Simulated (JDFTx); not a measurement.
The system is Mg3Sb2.

```
Sb Mg
1.0
     4.58200    0.00000    0.00000
    -2.29100    3.96813    0.00000
     0.00000    0.00000    7.24400
Sb Mg
2 3
Cartesian
  2.2910 1.3227 5.5417
  0.0000 2.6454 1.7023
  0.0000 0.0000 0.0000
  2.2910 1.3227 2.6803
  0.0000 2.6454 4.5637
```

- Program: JDFTx 1.7.0 (patched build)
- Task: relaxation of cell and atoms
- Functional: LDA
- Potentials or basis: PseudoDojo-SR-LDA-0.4.1-standard with smoothed tails
- Cutoff: 1143 eV
- Density cutoff: 9143 eV
- k mesh: 3 × 3 × 2
- Occupations: fermi-dirac, width 0.05 eV
- Spin: no spin polarisation

At the start: pressure -1.7 GPa; volume 26.34 Å³/atom.

**Question.** Where does the relaxation end?

**Answer.** Over 9 steps the energy falls by 14.2 meV/atom and the volume is 25.05 Å³/atom (-4.9 %); space group P-3m1 (No. 164, to 0.05 Å).

The path:
```csv
step,energy change (eV),largest force (eV/Å),pressure (GPa),volume (Å³)
1,0.0000,0.2635,-1.72,131.71
2,-0.0128,0.2292,-1.57,131.04
3,-0.0623,0.0881,-0.37,126.70
4,-0.0690,0.0344,-0.25,126.06
5,-0.0709,0.0267,0.05,125.20
6,-0.0711,0.0052,-0.10,125.51
7,-0.0712,0.0028,-0.02,125.30
8,-0.0712,0.0022,0.00,125.24
9,-0.0712,0.0005,0.00,125.24
```

Final structure:
```
Sb Mg
1.0
     4.55301    0.00000    0.00000
    -2.27650    3.94302    0.00000
     0.00000    0.00000    6.97604
Sb Mg
2 3
Direct
  0.66667 0.33333 0.77527
  0.33333 0.66667 0.22473
  0.00000 0.00000 0.00000
  0.66667 0.33333 0.36360
  0.33333 0.66667 0.63640
```

Caveat: the k mesh is coarse (spacing up to 0.53 Å⁻¹), so the values aren't converged.

Cost: a run of the LDA cell relaxation behind this (5 atoms in its input) took 14 min of wall time on 2 threads of AMD EPYC 7571. Launch command: `jdftx -c 2 -i Mg3Sb2.in -o Mg3Sb2.out`. The host was shared with other jobs.
